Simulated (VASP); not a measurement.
The system is CaCl2.

```
Ca Cl
1.0
     6.40524    0.00000    0.00000
     0.00000    6.40524    0.00000
     0.00000    0.00000    4.18433
Ca Cl
2 4
Direct
  0.00000 0.00000 0.00000
  0.50000 0.50000 0.50000
  0.19680 0.80320 0.50000
  0.30320 0.30320 0.00000
  0.80320 0.19680 0.50000
  0.69680 0.69680 0.00000
```

The cell comes from a database or a generator and needn't be the stable form of this composition.

```yaml
Program: VASP 6.6.1
Task: relaxation of cell and atoms
Functional: LDA
Potentials_or_basis: VASP PAW LDA potentials, release 64 (Ca_sv, Cl)
Cutoff: 600 eV
k_mesh: 4 × 4 × 7
Occupations: fermi-dirac, width 0.05 eV
Spin: no spin polarisation
```

At the start: pressure -2.7 GPa; volume 28.61 Å³/atom.

Q: Where does the relaxation end?

A: Over 9 steps the energy falls by 19.2 meV/atom and the volume is 26.48 Å³/atom (-7.4 %); space group P4_2/mnm (No. 136, to 0.05 Å).

Step by step:
```tsv
step	energy change (eV)	largest force (eV/Å)	pressure (GPa)	volume (Å³)
1	0.0000	0.0755	-2.72	171.67
2	-0.1136	0.0465	-0.20	159.89
3	-0.1139	0.0550	0.01	159.22
4	-0.1139	0.0520	-0.06	159.46
5	-0.1146	0.0295	-0.07	159.33
6	-0.1149	0.0057	-0.05	159.19
7	-0.1149	0.0024	-0.05	159.17
8	-0.1149	0.0005	-0.06	159.16
9	-0.1149	0.0022	0.01	158.88
```

Final structure:
```
Ca Cl
1.0
     6.24221    0.00000    0.00000
     0.00000    6.24221    0.00000
     0.00000    0.00000    4.07752
Ca Cl
2 4
Direct
  0.00000 0.00000 0.00000
  0.50000 0.50000 0.50000
  0.19708 0.80292 0.50000
  0.30292 0.30292 0.00000
  0.80292 0.19708 0.50000
  0.69708 0.69708 0.00000
```

Timing: the LDA cell relaxation behind this (6 atoms in its input) took 14 min (wall time) on one MPI rank of Intel Xeon Platinum 8375C (Ice Lake). Launch command: `mpirun -np 1 vasp_std > vasp.out`. The host was shared, so the time is rough.
